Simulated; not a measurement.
input.yaml

```yaml
crystal:
  lattice:
    - [2.945, 0.0, 0.0]
    - [0.0, 2.945, 0.0]
    - [0.0, 0.0, 2.945]
  atoms:
    - { symbol: Zn, position: [0.5, 0.5, 0.5] }
    - { symbol: Cu, position: [0.0, 0.0, 0.0] }
basis:
  ecutwfc: 420
kpoints:
  mp_grid: { grid: [14, 14, 14] }
hamiltonian:
  xc: pbesol
scf:
  occupations: { method: gaussian, width: 0.1 }
output:
  forces: true
  stress: true
  eigenvalues: true
relax:
  adjacent_minimum: "off"
  f_tol: 0.005
  max_steps: 80
  cell: { stress_tol: 0.05 }
```

Launched with
```bash
dft run input.yaml --threads 1 --pin off --max-ram 2560MiB --backend cpu --events-out ev --progress --plain --runs-dir out
```

Level of theory: DFT PBEsol, scalar-relativistic, plane waves, PAW.

Part of what the program printed, abridged (final results; tables in files aren't shown):

```
SCF 5 converged in 6 iterations: F = -9869.887687 eV  dr2 = 1.12e-12
SCF converged after 6 iterations
Free energy (F): -9869.887687 eV
Harris-Foulkes:  -9869.887687 eV  (|F-HF|=3.64e-12)
Internal energy: -9869.886263 eV  (E = F + TS)
E sigma→0 (E₀):  -9869.886975 eV
Entropy (-TS):   -0.001424 eV (-0.712 meV/atom)
Fermi energy:    15.058850 eV
--- Per-component energies (eV) ---
  E_band       = -302.360357
  E_kinetic    = 432.888208
  E_local      = -5699.245680  (includes V_loc(G=0)·N_el)
  E_nonlocal   = 1003.648888
  E_hartree    = 2485.596763
  E_xc         = -226.430406
  E_vxc        = -170.139342  (∫ρ·V_xc dr)
  E_paw        = -3414.270837  (= ΣΔE_a)
  E_vpaw       = -840.705809  (= ΣTr[D̂ρ^β])
  E_aug_tail   = -0.000162  (compensation charges beyond the density's cutoff)
  E_ewald      = -4453.076593
  E_core_change = 1.003557  (= ΣΔE_core)
  E_smearing   = -0.001424  (= −TS)
--- Forces (eV/Å), atoms counted from 1 ---
  atom   1  Zn     0.00000000     0.00000000     0.00000000
  atom   2  Cu     0.00000000     0.00000000     0.00000000
--- Stress (GPa, compression-positive) ---
        0.017511       0.000000       0.000000
        0.000000       0.017511       0.000000
        0.000000       0.000000       0.017511
  P = ⅓ Tr σ = 0.0175 GPa (0.175 kbar)
--- Band table (eV; the first three rows and the last of 120) ---
  k-point 0: bands = ["-97.7159", "-55.2358", "-55.2358", "-55.2358", "4.3538", "7.1146", "7.1146", "7.8825", "7.8825", "7.8825", "11.3878", "11.3878", "12.2843", "12.2843", "12.2843", "21.3286", "21.3286", "21.3286", "26.5249", "26.5249"]
  k-point 1: bands = ["-97.7158", "-55.2364", "-55.2358", "-55.2358", "4.4488", "7.1270", "7.1361", "7.8738", "7.8738", "7.8873", "11.3806", "11.3968", "12.2496", "12.2496", "12.2799", "20.4465", "21.4761", "21.4761", "26.5727", "27.0386"]
  k-point 2: bands = ["-97.7158", "-55.2381", "-55.2357", "-55.2357", "4.7309", "7.1621", "7.1982", "7.8494", "7.8494", "7.9005", "11.3603", "11.4164", "12.1556", "12.1556", "12.2675", "18.7117", "21.9078", "21.9078", "26.7174", "27.4088"]
  k-point 119: bands = ["-97.7139", "-55.2457", "-55.2457", "-55.2457", "7.2464", "7.2464", "7.2464", "8.2180", "8.2180", "10.5864", "10.5864", "10.5864", "12.5569", "12.5569", "19.1398", "19.4332", "19.4332", "19.4332", "19.6870", "19.6870"]
--- Relaxed structure (4 steps of the walk, 4 accepted, 1 SCFs on fresh bases) ---
  F+E_penalty+E_count = -9869.88768682 eV   max|allowed force component| = 1.150e-30 eV/Å   (the final SCF, on the basis selected at the relaxed cell)
  cell:  # Å, volume = 24.5883 Å³
    - [2.90787969, 0.0, 0.0]
    - [0.0, 2.90787969, 0.0]
    - [0.0, 0.0, 2.90787969]
  atoms:
    - { symbol: Zn, position: [0.5, 0.5, 0.5] }
    - { symbol: Cu, position: [0.0, 0.0, 0.0] }
```

The relaxation met its thresholds.

Time: 39 s on 1 thread of Intel(R) Xeon(R) Processor @ 2.50GHz (Skylake/Cascade Lake), on a shared host, peak memory 0.39 GiB.